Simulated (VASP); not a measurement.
# MgTe (P6_3/mmc) in VASP: notebook

The runs below take MgTe through single point, with LDA.

Program: VASP 6.6.1. These are calculated values, not measurements. Logs are shortened: lines on timing, memory, paths and dates and some standing lists are left out, and cuts for length are marked.

## Step 1: Starting point

Symmetry: P6_3/mmc, No. 194, hexagonal system. Conventional cell: a = 4.137 Å, b = 4.137 Å, c = 6.744 Å, α = 90.00°, β = 90.00°, γ = 120.00°. Mg (site symmetry -3m) is surrounded by 6 Te at 2.92 Å. Around Te (site symmetry -6m2) lie 6 Mg at 2.92 Å.

The cell comes from a database or a generator and needn't be the stable form of this composition.

## Step 2: Single point, LDA

The input, INCAR:

```
SYSTEM = MgTe
PREC = Accurate ; ENCUT = 520
EDIFF = 1E-6 ; ISMEAR = 0
SIGMA = 0.05 ; LREAL = .FALSE.
LASPH = .TRUE. ; NELM = 100
ALGO = Normal ; ISIF = 2
LWAVE = .FALSE. ; LCHARG = .FALSE.
NBANDS = 16
```

The input, KPOINTS:

```
regular mesh
0
G
  9 9 4
  0 0 0
```

The input, POSCAR:

```
MgTe
1.0
    4.1365576041      0.0000000000      0.0000000000
   -2.0682788021      3.5823639694      0.0000000000
    0.0000000000      0.0000000000      6.7443505333
Mg Te
2 2
Direct
    0.0000000000      0.0000000000      0.5000000000
    0.0000000000      0.0000000000      0.0000000000
    0.3333333333      0.6666666667      0.2500000000
    0.6666666667      0.3333333333      0.7500000000
```

Potentials or basis: VASP PAW LDA potentials, release 64 (Mg, Te).

On the command line:

```console
cat potpaw_LDA.64/Mg/POTCAR potpaw_LDA.64/Te/POTCAR > POTCAR
mpirun -np 1 vasp_std > vasp.out
```

OUTCAR:

```text
SYSTEM = MgTe
   PREC = Accurate
   ENCUT = 520
   EDIFF = 1E-6
   ISMEAR = 0
   LREAL = .FALSE.
   LASPH = .TRUE.
   NELM = 100
   ISIF = 2

 ion  position               nearest neighbor table
   1  0.000  0.000  0.500-   3 2.92   4 2.92   4 2.92   3 2.92   4 2.92   3 2.92   2 3.37   2 3.37

   2  0.000  0.000  0.000-   3 2.92   4 2.92   4 2.92   3 2.92   4 2.92   3 2.92   1 3.37   1 3.37

   3  0.333  0.667  0.250-   1 2.92   2 2.92   1 2.92   2 2.92   1 2.92   2 2.92
   4  0.667  0.333  0.750-   1 2.92   2 2.92   1 2.92   2 2.92   1 2.92   2 2.92

  LATTYP: Found a hexagonal cell.
 ALAT       =     4.1365576041
 C/A-ratio  =     1.6304258707

  Lattice vectors:

 A1 = (   4.1365576041,   0.0000000000,   0.0000000000)
 A2 = (  -2.0682788021,   3.5823639694,   0.0000000000)
 A3 = (   0.0000000000,   0.0000000000,   6.7443505333)

Analysis of symmetry for initial positions (statically):
=====================================================================
 Subroutine PRICEL returns:
 Original cell was already a primitive cell.

 Routine SETGRP: Setting up the symmetry group for a
 hexagonal supercell.

 Subroutine GETGRP returns: Found 24 space group operations
 (whereof 12 operations were pure point group operations)
 out of a pool of 24 trial point group operations.

The static configuration has the point symmetry D_3d.
 The point group associated with its full space group is D_6h.

Analysis of symmetry for dynamics (positions and initial velocities):
=====================================================================
 Subroutine PRICEL returns:
 Original cell was already a primitive cell.

 Routine SETGRP: Setting up the symmetry group for a
 hexagonal supercell.

 Subroutine GETGRP returns: Found 24 space group operations
 (whereof 12 operations were pure point group operations)
 out of a pool of 24 trial point group operations.

The dynamic configuration has the point symmetry D_3d.
 The point group associated with its full space group is D_6h.

 Subroutine INISYM returns: Found 24 space group operations
 (whereof 12 operations are pure point group operations),
 and found     1 'primitive' translations

----------------------------------------------------------------------------------------

                                     Primitive cell

  volume of cell :      99.9422

  direct lattice vectors                    reciprocal lattice vectors
[... 94 lines left out ...]
   NSW    =      0    number of steps for IOM
   IBRION =     -1    ionic relax: 0-MD 1-quasi-New 2-CG
   NFREE  =      0    steps in history (QN), initial steepest desc. (CG)
   ISIF   =      2    stress and relaxation
   ISYM   =      2    0-nonsym 1-usesym 2-fastsym
   POTIM  = 0.5000    time-step for ionic-motion
   TEBEG  =    0.0;   TEEND  =   0.0 temperature during run
   PSTRESS=    0.0 pullay stress
   NELECT =      16.0000    total number of electrons
   NUPDOWN=      -1.0000    fix difference up-down
   EMIN   =  10.00;   EMAX   =-10.00  energy-range for DOS
   EFERMI =   0.00;   METHOD = LEGACY
   ISMEAR =     0;   SIGMA  =   0.05  broadening in eV -4-tet -1-fermi 0-gaus
   EFERMI_NEDOS =   21; number of points for ismear=-14 and -15
   IALGO  =     38    algorithm
   IMIX   =      4    mixing-type and parameters
     AMIX     =   0.40;   BMIX     =  1.00
     AMIX_MAG =   1.60;   BMIX_MAG =  1.00
  volume/ion in A,a.u.               =      24.99       168.61
  Fermi-wavevector in a.u.,A,eV,Ry     =   0.888925  1.679825 10.751159  0.790188
  Thomas-Fermi vector in A             =   2.010419
   LORBIT       =      0    0 simple, 1 ext, 2 COOP (PROOUT), +10 PAW based schemes
   GGA     = CA    functional components
   LHFCALC =     F    Hartree Fock is set to
   AEXX    =    0.0000 exact exchange contribution
   IVDW    =     0    specifies the selected vdW correction
   LEPSILON=     F    determine dielectric tensor
   LRPA    =     F    only Hartree local field effects (RPA)
 non-spin polarized calculation
 Gauss-broadening in eV      SIGMA  =   0.05
  energy-cutoff  :      520.00
  volume of cell :       99.94
 maximum number of plane-waves:      2731
 NGX is ok and might be reduce to    32
   NGX = 15   NGY = 15   NGZ = 25

 number of electron      16.0000001 magnetization

 Free energy of the ion-electron system (eV)
  ---------------------------------------------------
  ext. energy  EPLUGINS =         0.00000000
  ---------------------------------------------------
  free energy    TOTEN  =       -14.72193354 eV

  energy without entropy =      -14.72193354  energy(sigma->0) =      -14.72193354

 E-fermi :   5.1772     XC(G=0):  -9.4900

 val. band max:        4.9558638517   @ k =   0.0000   0.0000   0.0000
 cond. band min:       5.6967108633   @ k =   0.3333   0.3333   0.0000
 fundamental gap:      0.7408470116
 Fermi energy:         5.1772098684

 k-point     1 :       0.0000    0.0000    0.0000
  band No.  band energies     occupation
      1      -6.8517      2.00000
      2      -5.6038      2.00000
      3      -0.2280      2.00000
      4       4.3364      2.00000
      5       4.3364      2.00000
      6       4.8053      2.00000
[... 433 lines left out ...]
      3       0.2773      2.00000
      4       1.3646      2.00000
      5       1.3646      2.00000
      6       1.5328      2.00000
[... 8 lines left out ...]
     15      12.2247      0.00000
     16      12.2247      0.00000

 [... further k-points ...]

------------------------ aborting loop because EDIFF is reached ----------------------------------------

  FORCE on cell =-STRESS in cart. coord.  units (eV):
  Direction    XX          YY          ZZ          XY          YZ          ZX
  --------------------------------------------------------------------------------------
  -------------------------------------------------------------------------------------
  Total       -0.0761103     -0.0761103     -0.1054809      0.0000000      0.0000000      0.0000000
  in kB       -1.2201279     -1.2201279     -1.6909677      0.0000000      0.0000000      0.0000000
  external PRESSURE =      -1.3770745 kB  Pullay stress =       0.0000000 kB

 VOLUME and BASIS-vectors are now :
 -----------------------------------------------------------------------------
  energy-cutoff  :      520.00
  volume of cell :       99.94
      direct lattice vectors                 reciprocal lattice vectors
     4.136557604  0.000000000  0.000000000     0.241746905  0.139572641  0.000000000
    -2.068278802  3.582363969  0.000000000     0.000000000  0.279145282  0.000000000
     0.000000000  0.000000000  6.744350533     0.000000000  0.000000000  0.148272246

 POSITION                                       TOTAL-FORCE (eV/Angst)
 -----------------------------------------------------------------------------------
      0.00000      0.00000      3.37218         0.000000      0.000000      0.000000
      0.00000      0.00000      0.00000         0.000000      0.000000      0.000000
     -0.00000      2.38824      1.68609         0.000000     -0.000000     -0.000000
      2.06828      1.19412      5.05826        -0.000000      0.000000      0.000000
 -----------------------------------------------------------------------------------
    total drift:                                0.000000     -0.000000      0.000000

  FREE ENERGIE OF THE ION-ELECTRON SYSTEM (eV)
  ---------------------------------------------------
  free  energy   TOTEN  =       -14.7219335393 eV

  energy  without entropy=      -14.7219335393  energy(sigma->0) =      -14.72193354
```

OSZICAR:

```text
N       E                     dE             d eps       ncg     rms          rms(c)
DAV:   1     0.509229455510E+02    0.50923E+02   -0.55685E+03  1152   0.783E+02
DAV:   2    -0.112511256955E+02   -0.62174E+02   -0.56317E+02  1584   0.118E+02
DAV:   3    -0.150740802367E+02   -0.38230E+01   -0.38050E+01  1568   0.316E+01
DAV:   4    -0.151314195952E+02   -0.57339E-01   -0.57336E-01  1472   0.460E+00
DAV:   5    -0.151325829313E+02   -0.11633E-02   -0.11633E-02  1576   0.616E-01    0.499E+00
DAV:   6    -0.148049958201E+02    0.32759E+00   -0.29450E-01  1304   0.234E+00    0.334E+00
DAV:   7    -0.147275628343E+02    0.77433E-01   -0.23462E-01  1488   0.208E+00    0.979E-01
DAV:   8    -0.147221023430E+02    0.54605E-02   -0.15557E-02  1248   0.625E-01    0.371E-01
DAV:   9    -0.147219508669E+02    0.15148E-03   -0.95899E-04  1552   0.162E-01    0.125E-01
DAV:  10    -0.147219355933E+02    0.15274E-04   -0.27201E-05  1432   0.311E-02    0.589E-02
DAV:  11    -0.147219336915E+02    0.19019E-05   -0.77181E-06  1472   0.125E-02    0.192E-02
DAV:  12    -0.147219335393E+02    0.15219E-06   -0.27443E-07   712   0.318E-03
   1 F= -.14721934E+02 E0= -.14721934E+02  d E =-.268356E-12
```

Run time: 26 s. Hardware: 1 thread of AMD EPYC 9R45 (Zen 5), shared host; peak memory 0.18 GiB.

What came out:

- Free energy: -14.7219 eV
- Pressure: -0.1 GPa
- Band gap on the k mesh: 0.74 eV, indirect (least direct gap 2.05 eV)

Levels at points of the mesh, in eV from the valence-band top:
| k point | band 6 | band 7 | band 8 | band 9 | band 10 | band 11 |
| --- | --- | --- | --- | --- | --- | --- |
| (0.00, 0.00, 0.00) | -0.15 | -0.15 | 0.00 | 2.05 | 2.98 | 5.05 |
| (0.00, 0.00, 0.50) | -0.38 | -0.38 | -0.38 | 3.05 | 3.05 | 4.96 |

Caveat: spin-orbit coupling is left out, which moves the levels of the heavy elements; an odd mesh through Γ misses points on the zone boundary, where band edges often lie.

## Step 3: Single point, LDA

The input, INCAR:

```
SYSTEM = MgTe
  PREC = Accurate
  ENCUT = 520
  EDIFF = 1E-6
  ISMEAR = 0
  SIGMA = 0.02
  LREAL = .False.
  LASPH = .True.
  NELM = 100
  ALGO = Fast
  ISIF = 2
  LWAVE = .False.
  LCHARG = .True.
  GGA = CA
  LELF = .True.
  LVHAR = .True.
  NBANDS = 16
```

The input, KPOINTS:

```
regular mesh
0
Gamma
  9 9 4
  0 0 0
```

POSCAR is that of step 2.

Potentials or basis: VASP PAW LDA potentials, release 64 (Mg, Te).

On the command line:

```console
cat potpaw_LDA.64/Mg/POTCAR potpaw_LDA.64/Te/POTCAR > POTCAR
mpirun -np 1 vasp_std > vasp.out
```

It took 30 s on 1 thread of AMD EPYC 9R45 (Zen 5), shared host; peak memory 0.18 GiB.

The run converged. Its results:

* Free energy: -14.7219 eV
* Pressure: -0.1 GPa
* Band gap on the k mesh: 0.74 eV, indirect (least direct gap 2.05 eV)

Levels at points of the mesh, in eV from the valence-band top:
```tsv
k point	band 4	band 5	band 6	band 7	band 8	band 9	band 10	band 11	band 12	band 13
(0.00, 0.00, 0.00)	-0.62	-0.62	-0.15	-0.15	0.00	2.05	2.98	5.05	5.33	5.33
(0.00, 0.00, 0.50)	-3.15	-0.38	-0.38	-0.38	-0.38	3.05	3.05	4.96	4.96	4.96
```

Caveat: spin-orbit coupling is left out, which moves the levels of the heavy elements; an odd mesh through Γ misses points on the zone boundary, where band edges often lie. Expect the measured gap to be larger: semilocal functionals such as LDA lack the derivative discontinuity.
